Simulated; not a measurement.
**Ionic part of the dielectric constant of GaN at 2 GPa, mode by mode**

Level of theory: DFT PBEsol, scalar-relativistic, plane waves, PAW. Cutoff 420 eV, 10×10×10 k-points (Γ-centred), fixed occupations. No spin polarisation. Phonons by linear response, acoustic sum rule imposed.

It takes space group F-43m (No. 216, cubic). The conventional cell has a = 4.483 Å, b = 4.483 Å, c = 4.483 Å, α = 90.00°, β = 90.00°, γ = 90.00°. Ga (site symmetry -43m) is surrounded by 4 N at 1.94 Å. N (site symmetry -43m) is surrounded by 4 Ga at 1.94 Å.

The run warned that the force constants aren't converged on this k mesh, so the frequencies and all that is formed from them are rough.

The primitive cell has V = 22.52 Å³ and ε∞,xx = 5.947. Each polar mode adds Δε = (4.92064×10⁷/V)·S/ν² along x, with S its oscillator strength in e²/amu, ν in cm⁻¹ and V in Å³.

Question: From these modes, find each Δε and ε0,xx.
```tsv
ν (cm⁻¹)	S_xx (e²/amu)
545.3	0.6034
```

Answer:
```csv
ν (cm⁻¹),Δε
545.3,4.44
```

The sum is 4.435, so ε0,xx = 10.38; the run's tensor has 10.38.

Question: Where do the longitudinal modes lie for a wave vector along x?

Answer: At 720 cm⁻¹. The Lyddane–Sachs–Teller product Π(ν_LO/ν_TO)² = 1.75 matches ε0/ε∞ = 1.75.

This zinc-blende form isn't the usual stable structure of the compound at low pressure.

Cost: 1 run of about 1.7 core-minutes, on Intel Xeon Processor @ 2.50GHz (Skylake/Cascade Lake) (shared hosts).